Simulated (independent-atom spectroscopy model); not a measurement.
CaMg₂As₂: photoelectron survey

Material: CaMg₂As₂, density 3.406 g/cm³ (from a cell in the Crystallography Open Database). Simulated survey. Each area is atoms × Dirac-Hartree-Slater cross section × dipole angular factor (unpolarised light) × TPP-2M mean free path, with flat transmission and tabulated elemental binding energies, so there are no chemical shifts. The TPP-2M gap parameter is set to 0, which shortens the paths if the solid is an insulator. At this photon energy non-dipole terms are ignored and TPP-2M is extrapolated. Listed are full shells bound by more than 14 eV, with kinetic energy above 150 eV and area above 1 % of the strongest (a doublet is listed only if both partners pass the cuts on binding and kinetic energy, and then whole if its stronger partner passes 1 %); Auger lines and the 2s levels of N, O and F are left out, and shallow levels are bands in real solids.

Conditions: photon energy 5414.7 eV, 54.7° between source and analyser.

```
binding energy (eV)  assignment  relative intensity
               41.7       As 3d                 2.7
               44.3       Ca 3s                 1.7
               88.6       Mg 2s                 3.6
              141.2    As 3p3/2                15.8
              146.2    As 3p1/2                 8.6
              204.7       As 3s                17.8
              346.2    Ca 2p3/2                 4.5
              349.7    Ca 2p1/2                 2.4
              438.4       Ca 2s                12.2
             1303.0       Mg 1s                50.7
             1323.6    As 2p3/2               100.0
             1359.1    As 2p1/2                53.9
             1527.0       As 2s                88.6
             4038.5       Ca 1s                64.5
```
